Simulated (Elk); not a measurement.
# Density of states of Al

Space group Im-3m (No. 229). a = 3.182 Å, b = 3.182 Å, c = 3.182 Å, α = 90.00°, β = 90.00°, γ = 90.00°
```csv
atom,site,symmetry,x,y,z
Al,2a,m-3m,0.0000,0.0000,0.0000
```

The runs use the primitive cell with vectors (-1.591, 1.591, 1.591), (1.591, -1.591, 1.591), (1.591, 1.591, -1.591) Å, to which the k mesh refers.

The cell is the one relaxed in the Materials Project (mp-998860), not relaxed further here; entries there can be hypothetical.

These are results of Elk 11.2.3 with local patches, DFT, PBE, all-electron APW+lo, Dirac cores, scalar-relativistic bands, not measurements.

The runs use a Γ-centred 13×13×13 k mesh, Fermi–Dirac smearing of 0.0816 eV, R·Kmax = 8 on the mean sphere radius, lmax = 10, no spin polarisation; local orbitals for empty d or f shells were added to the species files; no run of a second program bears this one out, and levels, gaps and moments can depend on Elk's basis and start.

States per eV and cell, averaged over 0.6 eV, from -9.6 to 5.9 eV, with energies (bin centres) from the Fermi level; empty bins are left out. The partial columns, the largest 4 alone, are parts inside the muffin-tin spheres by angular momentum, or the part between the spheres (interstitial), summed over atoms of an element.

```csv
E (eV),total,interstitial,Al p,Al s,Al d
-9.4,0.16,0.09,0.01,0.05,0.00
-8.8,0.18,0.11,0.02,0.06,0.00
-8.2,0.20,0.12,0.02,0.06,0.00
-7.6,0.22,0.13,0.03,0.06,0.00
-7.1,0.24,0.14,0.03,0.06,0.00
-6.5,0.26,0.15,0.04,0.06,0.00
-5.9,0.28,0.16,0.05,0.06,0.00
-5.3,0.31,0.19,0.06,0.06,0.01
-4.8,0.36,0.22,0.08,0.06,0.01
-4.2,0.32,0.20,0.08,0.04,0.01
-3.6,0.29,0.17,0.07,0.03,0.01
-3.0,0.29,0.17,0.06,0.05,0.01
-2.4,0.32,0.19,0.06,0.06,0.02
-1.9,0.41,0.23,0.08,0.07,0.02
-1.3,0.41,0.24,0.09,0.06,0.03
-0.7,0.37,0.22,0.08,0.05,0.03
-0.1,0.40,0.23,0.09,0.05,0.03
0.5,0.43,0.24,0.09,0.06,0.03
1.0,0.44,0.24,0.10,0.06,0.03
1.6,0.47,0.26,0.12,0.06,0.04
2.2,0.50,0.27,0.13,0.05,0.04
2.8,0.48,0.26,0.13,0.05,0.04
3.3,0.46,0.25,0.12,0.04,0.04
3.9,0.46,0.25,0.12,0.04,0.05
4.5,0.46,0.25,0.11,0.04,0.05
5.1,0.48,0.26,0.11,0.04,0.06
5.7,0.48,0.26,0.11,0.04,0.07
```

(1) Which of the resolved shells contributes most within 0.3 eV of the Fermi level?

Answers

(1) Al p, with 22 % of all states there; Al s follows with 14 %.

The Elk run behind this took 23 s of wall time on one thread of Arm Neoverse N1. Launch command: `OMP_NUM_THREADS=1 elk`. The host was shared with other jobs, which can slow a run.
